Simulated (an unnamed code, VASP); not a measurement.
## Al32O49 (start site: O_i (8-fold void)) in two plane-wave programs

Wanted: the spread between two codes on one cell, functional and k mesh. The cell is taken from a series of runs on this material, whose earlier steps may have relaxed, scaled, displaced or heated it; both programs get it as it stands.

Calculated with the unnamed code; plane waves, with VASP 6.6.1 beside it; PBEsol.

### Step 1. The structure

The cell holds 81 atoms: 32 Al and 49 O. Cell: a = 10.280 Å, b = 10.280 Å, c = 10.280 Å, α = 55.3°, β = 55.3°, γ = 55.3°. It derives from Al2O3 (Al2O3 (R-3c)). Nearest the centre at fractional (0.495, 0.496, 0.009): O81 at 0.08 Å, Al27 at 1.87 Å, Al6 at 1.89 Å, O59 at 2.09 Å, O38 at 2.09 Å, O48 at 2.15 Å, O67 at 2.16 Å, O75 at 2.20 Å.

Coordinates:

```cif
data_structure
_symmetry_space_group_name_H-M 'P 1'
_symmetry_Int_Tables_number 1
_cell_length_a 10.2795
_cell_length_b 10.2795
_cell_length_c 10.2795
_cell_angle_alpha 55.343
_cell_angle_beta 55.343
_cell_angle_gamma 55.343
_cell_volume 684.98
loop_
_atom_site_label
_atom_site_type_symbol
_atom_site_fract_x
_atom_site_fract_y
_atom_site_fract_z
_atom_site_occupancy
Al1 Al 0.32315 0.32012 0.32914 1
Al2 Al 0.42620 0.42511 0.42853 1
Al3 Al 0.07383 0.07473 0.07330 1
Al4 Al 0.17605 0.17685 0.17556 1
Al5 Al 0.32507 0.32507 0.82423 1
Al6 Al 0.42777 0.42770 0.92677 1
Al7 Al 0.07399 0.07402 0.57315 1
Al8 Al 0.17601 0.17610 0.67518 1
Al9 Al 0.32357 0.82389 0.32232 1
Al10 Al 0.42578 0.92618 0.42440 1
Al11 Al 0.07057 0.57384 0.07398 1
Al12 Al 0.17002 0.67692 0.17898 1
Al13 Al 0.32009 0.83006 0.82225 1
Al14 Al 0.42510 0.92935 0.92537 1
Al15 Al 0.07469 0.57415 0.57299 1
Al16 Al 0.17677 0.67640 0.67524 1
Al17 Al 0.82318 0.32360 0.32303 1
Al18 Al 0.92525 0.42585 0.42530 1
Al19 Al 0.57486 0.07059 0.07294 1
Al20 Al 0.67987 0.16999 0.17600 1
Al21 Al 0.82994 0.32308 0.81928 1
Al22 Al 0.92929 0.42616 0.92436 1
Al23 Al 0.57417 0.07383 0.57387 1
Al24 Al 0.67640 0.17607 0.67596 1
Al25 Al 0.82393 0.82393 0.32308 1
Al26 Al 0.92597 0.92599 0.42511 1
Al27 Al 0.57209 0.57226 0.07135 1
Al28 Al 0.67486 0.67487 0.17402 1
Al29 Al 0.82386 0.82314 0.82273 1
Al30 Al 0.92612 0.92527 0.92495 1
Al31 Al 0.57381 0.57489 0.56970 1
Al32 Al 0.67682 0.67988 0.66913 1
O33 O 0.22182 0.02877 0.37403 1
O34 O 0.47297 0.12476 0.27584 1
O35 O 0.02478 0.37497 0.22199 1
O36 O 0.37583 0.22291 0.02758 1
O37 O 0.12324 0.27786 0.47312 1
O38 O 0.26074 0.46618 0.13939 1
O39 O 0.22027 0.03205 0.87284 1
O40 O 0.47228 0.12590 0.77800 1
O41 O 0.03191 0.37377 0.71945 1
O42 O 0.37372 0.22032 0.53114 1
O43 O 0.12589 0.27883 0.97143 1
O44 O 0.27880 0.47227 0.62507 1
O45 O 0.22329 0.52700 0.37439 1
O46 O 0.47153 0.62410 0.27630 1
O47 O 0.02597 0.87675 0.22132 1
O48 O 0.35974 0.73933 0.03297 1
O49 O 0.12509 0.77812 0.47039 1
O50 O 0.27710 0.97527 0.12421 1
O51 O 0.22284 0.52841 0.87503 1
O52 O 0.46603 0.64038 0.75981 1
O53 O 0.02875 0.87487 0.72097 1
O54 O 0.37491 0.72285 0.52392 1
O55 O 0.12472 0.77671 0.97214 1
O56 O 0.27779 0.97405 0.62237 1
O57 O 0.72217 0.02600 0.37587 1
O58 O 0.97122 0.12512 0.27731 1
O59 O 0.53390 0.35976 0.23837 1
O60 O 0.87524 0.22328 0.02614 1
O61 O 0.62505 0.27711 0.47439 1
O62 O 0.77709 0.47157 0.12327 1
O63 O 0.72285 0.02470 0.87408 1
O64 O 0.97399 0.12324 0.77693 1
O65 O 0.52841 0.37590 0.72199 1
O66 O 0.87486 0.22187 0.52791 1
O67 O 0.64033 0.26057 0.96524 1
O68 O 0.77664 0.47302 0.62390 1
O69 O 0.72116 0.52771 0.37320 1
O70 O 0.96800 0.62625 0.27882 1
O71 O 0.52767 0.87407 0.22030 1
O72 O 0.87406 0.72117 0.02683 1
O73 O 0.62624 0.77970 0.46709 1
O74 O 0.77969 0.96792 0.12542 1
O75 O 0.73912 0.53386 0.85897 1
O76 O 0.97516 0.62503 0.77628 1
O77 O 0.52702 0.87527 0.72239 1
O78 O 0.87670 0.72216 0.52515 1
O79 O 0.62409 0.77710 0.97072 1
O80 O 0.77814 0.97123 0.62424 1
O81 O 0.49992 0.49988 0.99901 1
```

### Step 2. The unnamed code: single point, PBEsol

The unnamed code runs on its default PAW (the set named soft_2) files.

A single point takes one fixed geometry, so differences don't come from the geometry; what else differs is listed under the comparison.

File input.yaml:

```yaml
crystal:
  checkpoint: "../q0_M2.relax.run"
  host: checkpoint
basis:
  ecutwfc: 420
  xc_grid: 2
hamiltonian:
  xc: pbesol
kpoints:
  mp_grid: { grid: [2, 2, 2], shift: [0.5, 0.5, 0.5] }
magnetization:
  spin_polarized: true
  initial_magnetization: 2
  spin_locking: { lock_magnetization: hard }
scf:
  occupations: { method: fermi_dirac, width: 0.01 }
  max_iter: 80
output:
  forces: true
  eigenvalues: true
  charged_corrections:
    epsilon: [3.3, 3.3, 3.26]
    static_epsilon: [9.72, 9.72, 11.81]
    defect_position: [0.494839, 0.495925, 0.009237]
  eigenstates: { localisation: true }
  populations: true
  efg: {}
  band_densities: [{ bands: [v1, v1] }, { bands: [c1, c1] }]
  write_density: true
  write_potential: true
  volumetric_format: npy
checkpoint:
  read: "../q0_M2.relax.run"
  write: "../q0_M2.point.run"
  compress: false
  write_wavefunctions: false
  write_every: 100000
```

On the command line:

```console
$ dft run input.yaml --threads 8 --pin off --max-ram 22609MiB --backend cpu --events-out ev --progress --plain --runs-dir out
```

Numbers of over 12 decimals in the logs are rounded to 6 here.

The program printed:

```text
crystal.checkpoint: the structure is that of <dir>, a `relax` run, at its step 5: its result, under pbesol at a charge of 0 e; 81 atoms read, 0 with a starting moment; crystal.structure_sha256 for this input is
Engine: dft, aarch64-unknown-linux-gnu
Pseudopotentials: kind: paw
Pseudopotential: Al, paw, valence charge 3, recommended cutoff 420 eV (normal), Al.paw
Pseudopotential: O, paw, valence charge 6, recommended cutoff 420 eV (normal), O.paw
Functional definition: PBEsol
  exchange = pbesol_x
  correlation = pbesol_c
Crystal: 81 atoms, lattice volume = 684.980 Å³
Basis set: ecut = 420 eV, 13367 PW (Γ), exchange–correlation on 144×144×144 points (8 copies of the dense FFT grid, shifted against one another)
Bands: 277, of which v1, the nominal top of the filled ones, is band 195 counted from 1 (194 counted from 0)
Symmetry: 1 space group operations
Space group: P1 (ITA 1), of the structure as read, at distance tolerance 8.8e-5 Å
Magnetic group: BNS 1.1 (UNI 1), of the structure as read, at distance tolerance 8.8e-5 Å
k-points: 4 of 8 (time reversal used)
Non-local potential: Al, projectors of the file, l = 0: 2, l = 1: 2, l = 2: 1
Non-local potential: O, projectors of the file, l = 0: 2, l = 1: 2, l = 2: 1
PAW form: soft (Blöchl's): semilocal exchange-correlation on the pseudo side does not see the compensation charge
PAW frozen core: Al, regenerated for the run's functional, and the local potential with it (the file was generated under x = pbe(κ = 0.804, μ = 0.219515), c = pbe(β = 0.066725))
PAW frozen core: O, regenerated for the run's functional, and the local potential with it (the file was generated under x = pbe(κ = 0.804, μ = 0.219515), c = pbe(β = 0.066725))
PAW one-centre angular grid: Al, 110 points (default); XC on 64 Gauss nodes
PAW one-centre angular grid: O, 110 points (default); XC on 64 Gauss nodes
Initial density: read from a saved state, or passed on in memory by an earlier SCF of this step, an earlier step, the calling program or the single point that the run made first
Stability of the state it starts from, as read at its close in the collinear treatment: not read negative (Ritz values of 1 − χ₀K, real part plus size of imaginary part, from 0.92 to 1.4, by its mixing steps under no symmetry); read among states of the locked total moment alone; its run was given moments
Starting moments: Σ|m| = 2 μB on 81 of 81 sites; this step starts from the density that it was given
Initial wavefunctions: pseudopotential atomic-orbital guess — the wavefunctions supplied were not used: k-point sampling differs
Functional: x = pbesol(κ = 0.804, μ = 0.123457), c = pbesol(β = 0.046)
iter 1 solved again at ethr=2.90e-7 eV; its pass at ethr=3.10e-3 eV (dr2=1.13e-3 eV) is discarded
SCF iter   1: F=—  HF=-44383.747369 eV  |F-HF|=—  |Δ(HF+E_count)|=         —  Δρ=3.34e-4 (↑2.38e-4 ↓3.34e-4)  dr2=1.22e-3  dr2_m=1.17e-4  M=2.000 μB ∫|m|=2.139 μB  β_m=0.30  ethr=2.90e-7  ⟨swp⟩=11.5  Hψ=18576  notcnv=0
preconditioner: auto → Resta (q_TF=auto, 2.484 Å⁻¹)  ε∞=3.6  [insulator: Δε(μ)=1.075 eV  Ē_g=17.239 eV  σ=0.010 eV  W_gap=1.00  n_scr=174 (ndim 8)  ℏωp=28.0 eV  f_vac=0.000  D(μ)=0.00/eV (n_scr^D=0)  ε∞_Penn≈3.6]
spin=Collinear: Resta preconditioning applied to the charge; magnetization (m = ρ↑ − ρ↓) channel mixes plain (no charge-response kernel on spin).
SCF iter   2: F=—  HF=-44383.747131 eV  |F-HF|=—  |Δ(HF+E_count)|=   2.37e-4  Δρ=2.00e-4 (↑1.54e-4 ↓2.00e-4)  dr2=3.68e-4  dr2_m=5.22e-5  M=2.000 μB ∫|m|=2.139 μB  β_m=0.47  ethr=2.90e-7  ⟨swp⟩=2.4  Hψ=2895  notcnv=0
SCF iter   3: F=—  HF=-44383.747076 eV  |F-HF|=—  |Δ(HF+E_count)|=   5.59e-5  Δρ=7.52e-5 (↑5.51e-5 ↓7.52e-5)  dr2=4.83e-5  dr2_m=8.59e-6  M=2.000 μB ∫|m|=2.138 μB  β_m=0.62  ethr=9.43e-8  ⟨swp⟩=3.0  Hψ=3412  notcnv=0
SCF iter   4: F=—  HF=-44383.747604 eV  |F-HF|=—  |Δ(HF+E_count)|=   5.29e-4  Δρ=2.44e-5 (↑2.06e-5 ↓2.44e-5)  dr2=1.12e-5  dr2_m=2.96e-7  M=2.000 μB ∫|m|=2.138 μB  β_m=0.55  ethr=1.24e-8  ⟨swp⟩=2.1  Hψ=3430  notcnv=0
SCF iter   5: F=—  HF=-44383.747603 eV  |F-HF|=—  |Δ(HF+E_count)|=   1.61e-6  Δρ=6.72e-6 (↑6.68e-6 ↓6.72e-6)  dr2=7.12e-7  dr2_m=2.88e-8  M=2.000 μB ∫|m|=2.138 μB  β_m=0.77  ethr=2.88e-9  ⟨swp⟩=2.0  Hψ=3428  notcnv=0
SCF iter   6: F=—  HF=-44383.747603 eV  |F-HF|=—  |Δ(HF+E_count)|=   1.86e-7  Δρ=3.00e-6 (↑2.09e-6 ↓3.00e-6)  dr2=1.25e-7  dr2_m=4.58e-9  M=2.000 μB ∫|m|=2.138 μB  β_m=0.68  ethr=1.83e-10  ⟨swp⟩=2.0  Hψ=3282  notcnv=0
SCF iter   7: F=-44383.747603 eV  HF=-44383.747603 eV  |F-HF|=1.67e-9  |Δ(HF+E_count)|=   1.63e-8  Δρ=7.10e-7 (↑5.97e-7 ↓7.10e-7)  dr2=9.49e-9  dr2_m=5.93e-10  M=2.000 μB ∫|m|=2.138 μB  ethr=2.56e-11  ⟨swp⟩=12.0  Hψ=13102  notcnv=0
SCF 1 converged in 7 iterations: F = -44383.747603 eV  dr2 = 9.49e-9
  greatest PAW one-centre occupation: 0.898 electrons in one spin orbital (limit 2), on the O atom at site 80 (counted from 0), in its partial waves of l = 0
SCF converged after 7 iterations
[...]
k-point 2 ↑: bands = [... 191 lower, 7.5365, 7.5543, 8.1734, 8.2625, 8.2934, 14.9567, 15.4548, 15.8890, ... 78 higher]
  k-point 3 ↓: bands = [... 191 lower, 7.5502, 7.5844, 8.6831, 9.7602, 9.7722, 14.9762, 15.4721, 15.9076, ... 78 higher]
--- Löwdin populations: 81 sites ---
  site symbol       q [e]    m [muB]
     0     Al      1.7357    -0.0042
     1     Al      1.7345     0.0010
     2     Al      1.7325    -0.0002
     3     Al      1.7336     0.0002
     4      O      6.7792     0.0004
     5      O      6.7779    -0.0006
     6      O      6.7772     0.0061
     7      O      6.7765     0.0001
     8      O      6.7803     0.0021
     9      O      6.7288     0.1321
    10     Al      1.7347    -0.0002
    11     Al      1.7400    -0.0196
    12     Al      1.7333    -0.0000
    13     Al      1.7363     0.0005
    14      O      6.7793     0.0044
    15      O      6.7790     0.0001
    16      O      6.7792     0.0045
    17      O      6.7792     0.0045
    18      O      6.7790     0.0001
    19      O      6.7790     0.0001
    20     Al      1.7336     0.0002
    21     Al      1.7325    -0.0002
    22     Al      1.7344     0.0010
    23     Al      1.7356    -0.0042
[...]
73     Al      1.7356    -0.0042
    74      O      6.7295     0.1304
    75      O      6.7772     0.0061
    76      O      6.7779    -0.0006
    77      O      6.7803     0.0021
    78      O      6.7766     0.0001
    79      O      6.7792     0.0004
    80      O      6.2794     1.2103
  spilling = 0.008053 (of n_electrons = 390.000000)
--- Band densities, each state counted as filled ---
  window                                       electrons  max residual (eV)  cut levels
  bands: [v1, v1]                    1.000000 + 1.000000             1.7e-4           0
  bands: [c1, c1]                    1.000000 + 1.000000             1.7e-4           0
```

Elapsed: 87 s, on 8 threads of Arm Neoverse V2, shared host; peak memory 6.6 GiB.

The column dr2 measures how far the density is from self-consistency, as an energy; F and HF (Harris–Foulkes) agree once it is small.

(Part 1 of 2 ends here.)

[Lines on the potential files, build, host, timing and source positions are cut from VASP's logs without a mark.]

[Logs are printed without paths, hosts, clocks, repeated set-up lines and the standing remarks that a program may print on its own settings, such as how far it seeks lower states.]

[Hosts, paths, dates, database ids (printed as entryN), source tags and the programs' standing remarks are cut or masked in the printed files.]

[VASP runs that did not converge can be left out without a line of their own.]
